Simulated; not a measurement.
A plane-wave DFT run (scalar-relativistic PAW potentials unless the input names others): input and command.

```yaml
crystal:
  lattice:
    - [-3.6697414776, 0.0, 5.7999210185]
    - [-3.6697414776, 0.0, -5.7999210185]
    - [3.6697414776, -6.3561786898, 0.0]
  atoms:
    - { symbol: Sn, position: [0.5, 0.5, 0.5] }
    - { symbol: Sn, position: [0.5, 0.5, 0.0] }
    - { symbol: Sn, position: [0.0, 0.0, 0.5] }
    - { symbol: Sn, position: [0.0, 0.0, 0.0] }
    - { symbol: S, position: [0.2940946261, 0.0392387073, 0.3333333333] }
    - { symbol: S, position: [0.2940946261, 0.0392387073, 0.8333333333] }
    - { symbol: S, position: [0.7940946261, 0.5392387073, 0.3333333333] }
    - { symbol: S, position: [0.7940946261, 0.5392387073, 0.8333333333] }
    - { symbol: S, position: [0.7059053739, 0.9607612927, 0.1666666667] }
    - { symbol: S, position: [0.7059053739, 0.9607612927, 0.6666666667] }
    - { symbol: S, position: [0.2059053739, 0.4607612927, 0.1666666667] }
    - { symbol: S, position: [0.2059053739, 0.4607612927, 0.6666666667] }
basis:
  ecutwfc: 420
kpoints:
  mp_grid: { grid: [6, 6, 6] }
hamiltonian:
  xc: pbe
  dispersion: d3bj
scf:
  occupations: { method: gaussian, width: 0.05 }
  max_iter: 80
output:
  forces: true
  eigenvalues: true
  stress: true
magnetization:
  spin_polarized: [1, 2]
```

```bash
dft run input.yaml --threads 1 --pin off --max-ram 2560MiB --backend cpu --events-out ev --progress --plain --runs-dir out
```

Problem. What will the program do with this input?

Solution. The program refuses it, because of a value of the wrong type (magnetization.spin_polarized: not typed → [1, 2]). Without that key it is accepted.

Abridged log:
```
Error: YAML parse error: error: line 34 column 19: expected string scalar
  --> <input>:34:19
   |
32 |   stress: true
33 | magnetization:
34 |   spin_polarized: [1, 2]
   |                   ^ expected string scalar
```